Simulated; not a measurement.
# Structures of AlIn$_{3}$N$_{4}$: which is lowest?

Plane-wave DFT with scalar-relativistic PAW potentials, cutoff 420 eV, Γ-centred meshes chosen by cell and gap, Gaussian smearing with energies taken to zero width. Every cell was relaxed (cell and atoms) in a run of its own, within the symmetry of its start. Functional: PBEsol.

Relaxed structures (starts from databases or built by putting these elements on another compound's sites):
A. P-43m, 8 atoms in the computed cell, a = 4.827 Å; sites (symmetry × multiplicity) Al -43m × 1, In -42.m × 3, N .3m × 4; start: built
B. Pm, 8 atoms in the computed cell, a = 5.548 Å, b = 3.412 Å, c = 5.953 Å, β = 90.2°; sites (symmetry × multiplicity) Al m × 1, In m × 1 + m × 1 + m × 1, N m × 1 + m × 1 + m × 1 + m × 1; start: built

Task: Rank them by energy. Could pressure change the order?

Result:
```tsv
structure	group	E − E(lowest) (meV/atom)	V (Å³/atom)	gap on mesh (eV)
A	P-43m	0.0	14.06	0.50
B	Pm	4.3	14.09	0.37
```

A is lowest, 4 meV/atom under B. The two lowest differ in volume by under 3 %, too little for a first-order estimate of what pressure does to that pair (other pairs aren't weighed here); with rigid cells even 3 % in favour of the higher one would need about 2 GPa. Other structures may lie lower than all of these, and vibrations aren't counted.

Time and hardware: of two timed runs behind this (PBEsol cell relaxation; inputs of 8 atoms), the shorter needed 18 s of wall time and the longer 84 s, on 2 threads of Arm Neoverse V2 or virtual AMD Turin (Zen 5). Launch command: `dft run input.yaml --threads 2 --pin off --max-ram 5120MiB --backend cpu --events-out ev --progress --plain --runs-dir out`. The hosts were shared with other jobs. The program was a development build.
